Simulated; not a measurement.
Runs of the program on LuSi2Rh2. Symmetry: I4/mmm, No. 139, tetragonal system. Conventional cell: a = 4.005 Å, b = 4.005 Å, c = 9.830 Å, α = 90.00°, β = 90.00°, γ = 90.00°. Lu (site symmetry 4/mmm) has 10 Si at 3.14 to 3.56 Å and 8 Rh at 3.17 Å as nearest neighbours. Rh (site symmetry -4m2) is surrounded by 4 Si at 2.29 Å. Si (site symmetry 4mm) has 4 Rh at 2.29 Å as nearest neighbours.

```csv
task,level,spin,cell,k mesh,points for each segment of the path,gap on the mesh (eV),pressure (GPa),relaxed volume (Å³/atom),largest force (eV/Å)
relaxation of cell and atoms,PBEsol,off,relaxed,9 × 9 × 9,-,none,0.0,15.60,-
band structure,LDA,"SOC, no magnetisation",as given,7 × 7 × 7,14,none,1.9,-,(a)
relaxation of cell and atoms,LDA,off,relaxed,9 × 9 × 9,-,-,0.0,15.24,-
band structure,LDA,off,as given,9 × 9 × 9,14,none,2.1,-,2.95
band structure,PBEsol,"SOC, no magnetisation",as given,7 × 7 × 7,14,none,6.1,-,3.24
band structure,RPBE,off,as given,9 × 9 × 9,14,none,15.2,-,3.56
relaxation of cell and atoms,RPBE,off,relaxed,9 × 9 × 9,-,none,0.0,(b),-
band structure,PBEsol,off,as given,9 × 9 × 9,14,none,(c),-,3.19
```

Alike in all rows: potentials or basis built-in PAW; cutoff (eV) 420; smearing fermi-dirac 0.05 eV.

Q: Estimate the missing entries.

A: (a) 2.99; (b) 16.42; (c) 6.3.

Caveats: the PAW data sets come from PBE, with cores solved anew for the run's functional, which leaves a small shift of forces and pressure; forces of over 1 eV/Å show positions far from the minimum, so gaps and moduli don't describe the material at rest (some runs); the plane-wave basis is chosen anew once the cell has moved, so the energies of steps on either side of that aren't comparable (some runs); spin-orbit coupling is left out, which moves the levels of the heavy elements (some runs); so large a pressure means that the cell lies far from this level's equilibrium, or that cutoff or potentials fall short (some runs).

A k mesh can miss the band edges, and rows without SOC leave out spin-orbit coupling on Lu, Rh.

A gap of «none» marks a metal or a gap under the smearing width.

Runs at the PBE level aren't shown here.

Timing: 8 timed runs behind this (inputs of 5 atoms) took 5 to 73 s of wall time each (median 17 s), on 2 threads of AMD EPYC 9R45 (Zen 5). Among them: RPBE band structure, 5 s; PBEsol band structure, 5.2 s; LDA cell relaxation, 15 s; RPBE cell relaxation, 20 s; PBEsol band structure with spin-orbit coupling, 63 s; LDA band structure with spin-orbit coupling, 73 s. Launch command: `dft run input.yaml --threads 2 --pin off --max-ram 5632MiB --backend cpu --events-out ev --progress --plain --runs-dir out`. Each time covers all that its run computed. The hosts were shared with other jobs. The program was a development build.
